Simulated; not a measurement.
Property card for MgCd₂

Method: DFT r2SCAN, scalar-relativistic, plane waves, PAW.

Plane waves to 500 eV, a k mesh through Γ of 9×9×9 on the computed 6-atom cell and Gaussian smearing (0.10 eV); no spin polarisation.

The structure is relaxed at this level of theory with its symmetry kept. Whether it is the stable form of this composition wasn't checked.

```xyz
6
Lattice="2.7056 1.5621 5.0293 -2.7056 1.5621 5.0293 0.0000 -3.1241 5.0293" Properties=species:S:1:pos:R:3 pbc="T T T"
Mg    0.0000    0.0000    2.5218
Mg    0.0000    0.0000   12.5660
Cd    1.8051    0.0025    5.0293
Cd   -0.9004   -1.5645    5.0293
Cd    0.0000    0.0000    7.5439
Cd   -0.9047    1.5621    5.0293
```

**Question.** Formation energy from the elements' standard states (uncorrected)?

**Answer.** -0.046 eV/atom.

**Question.** Density of states at the Fermi level?

**Answer.** 1.76 states/eV per cell.

**Question.** Bader charges (e)?

**Answer.** Mg (2 in the cell) 1.43, Cd (3 in the cell) -0.57, Cd (1 in the cell) -1.15.

Cost: 1 run of about 10 core-minutes, on Arm Neoverse V2 (shared hosts).